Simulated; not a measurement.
YRh: the change of pressure and energy over elements with volume per atom

Results calculated with an electronic-structure code, not measured. Density functional energy, stress (positive in compression), forces and moments (in spheres) of a cell at fixed atoms, energy at zero smearing over the elements' standard crystals or gases in the same functional; plane waves with PAW datasets, Gamma-centred k mesh.

Cell of the first row (space group Pm-3m, No. 221):
```
CELL_PARAMETERS angstrom
3.40540 0.00000 0.00000
0.00000 3.40540 0.00000
0.00000 0.00000 3.40540
ATOMIC_POSITIONS crystal
Y 0.50000 0.50000 0.50000
Rh 0.00000 0.00000 0.00000
```

Settings of every row: functional PBE; dispersion none; spin none; wave cutoff 420 eV; k mesh 14x14x14; occupations gaussian; smearing width 0.15 eV.

| row | volume per atom (Å³) | pressure (GPa) | energy over elements (eV/atom) |
| --- | --- | --- | --- |
| 1 | 19.746 | 2.85 | -0.8258 |
| 2 | 20.246 | -0.02 | -0.83 |
| 3 | 20.755 | ? | ? |
| 4 | 21.278 | -4.86 | -0.8133 |
| 5 | 21.803 | -6.86 | -0.7939 |

Question: what pressure and energy over elements should row 3 give?

Worked fit of pressure. Take u = (V_r/V)^(2/3) − 1 with V_r = 20.762 Å³ an atom, which is twice the finite (Eulerian) strain; such expansions in the strain, on which the Birch-Murnaghan equation of state is built, carry the rest volume and the bulk modulus. The shown rows have u = 0.03401, 0.01692, -0.01623, -0.03209. Least squares give pressure = −2.607 + 146.01 × u + 422.1 × u² GPa; a straight line predicts inner rows, each left out in turn, worse (root mean square 0.27 against 0.013 GPa). The rows lie off it by 0.00, 0.00, 0.01, 0.00. The pressure vanishes at u = 0.0170, or V = 20.24 Å³ an atom, and there the bulk modulus at fixed shape and fractions is B = −V dP/dV = (2/3)(1 + u) dP/du = 109 GPa. The withheld row has u = 0.00022, so the fit gives −2.607 + 146.01 × (0.00022) + 422.1 × (0.00022)² = -2.57 GPa.

The calculation gave -2.57 GPa. The fit meets it to the printed digit.

Worked fit of energy over elements. Take u = (V_r/V)^(2/3) − 1 with V_r = 20.762 Å³ an atom, which is twice the finite (Eulerian) strain; such expansions in the strain, on which the Birch-Murnaghan equation of state is built, carry the rest volume and the bulk modulus. The shown rows have u = 0.03401, 0.01692, -0.01623, -0.03209. Least squares give energy over elements = −0.82554 − 0.5116 × u + 14.806 × u² eV/atom; a straight line predicts inner rows, each left out in turn, worse (root mean square 0.0093 against 9.8e-05 eV/atom). All shown rows lie on it to the printed digit. Its lowest point lies at u = 0.0173, or V = 20.24 Å³ an atom, and the curvature there gives the bulk modulus at fixed shape and fractions, B = (4/9)(1 + u)² E″(u)/V = 108 GPa. The withheld row has u = 0.00022, so the fit gives −0.82554 − 0.5116 × (0.00022) + 14.806 × (0.00022)² = -0.8257 eV/atom.

The calculation gave -0.8257 eV/atom. The fit meets it to the printed digit.

Cost: 5 timed runs behind this (PBE single point; inputs of 2 atoms) took 3.1 to 3.3 s of wall time each (median 3.2 s), on one thread of Arm Neoverse V2. Launch command: `dft run input.yaml --threads 1 --pin off --max-ram 2048MiB --backend cpu --events-out ev --progress --plain --runs-dir out`. The hosts were shared, so the times are rough. The program was a development build.
